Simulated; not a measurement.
Theory: DFT PBE, scalar-relativistic, plane waves, PAW. Settings: cutoff 420 eV, Γ-centred meshes spaced at most about 0.3 Å⁻¹ (2π included), Gaussian smearing. No spin polarisation in the final relaxations.

Formation energies are uncorrected and refer to the elements' standard structures at the same level.

A relaxed structure of BeSe has 17.35 Å³/atom, −0.797 eV/atom against the elements, a gap of 2.67 eV on its mesh:

```
Be Se
1.0
     0.00000    2.58877    2.58877
     2.58877    0.00000    2.58877
     2.58877    2.58877    0.00000
Be Se
1 1
Direct
  0.00000 0.00000 0.00000
  0.25000 0.25000 0.25000
```

Problem. Mg takes the place of Be on the same sites, and the cell is relaxed. What changes?

Solution. MgSe has a = 5.995 Å: 26.93 Å³/atom, −1.256 eV/atom against the elements, a gap of 2.54 eV on its mesh. The volume per atom changes by +55.2 % and the formation energy by -0.459 eV/atom (from unrounded values). The gap narrows by 0.13 eV. Covalent radii: Be 0.96 Å, Mg 1.41 Å; electronegativities 1.57 and 1.31. The cell follows the size of the atom. Around Mg lie 4 Se at 2.60 Å; around Se lie 4 Mg at 2.60 Å.

```xyz
2
Lattice="0.0000 2.9975 2.9975 2.9975 0.0000 2.9975 2.9975 2.9975 0.0000" Properties=species:S:1:pos:R:3 pbc="T T T"
Mg    0.0000    0.0000    0.0000
Se    1.4987    1.4987    1.4987
```

The two cells were relaxed from separate starts that ended on the same group and sites; both derive from database cells. Kohn–Sham gaps at this level usually fall short of measured ones. The reference form of Se is held partly by dispersion forces, which this level lacks.

Timing: of two of the runs behind this (PBE cell relaxation; inputs of 2 atoms), the shorter took 5.3 s of wall time and the longer 6.1 s, on one thread of AMD EPYC 9B14 (Zen 4) or Intel Xeon Platinum 8259CL (Skylake/Cascade Lake). Launch command: `dft run input.yaml --threads 1 --pin off --max-ram 2560MiB --backend cpu --events-out ev --progress --plain --runs-dir out`. The hosts were shared, and the program was a development build.
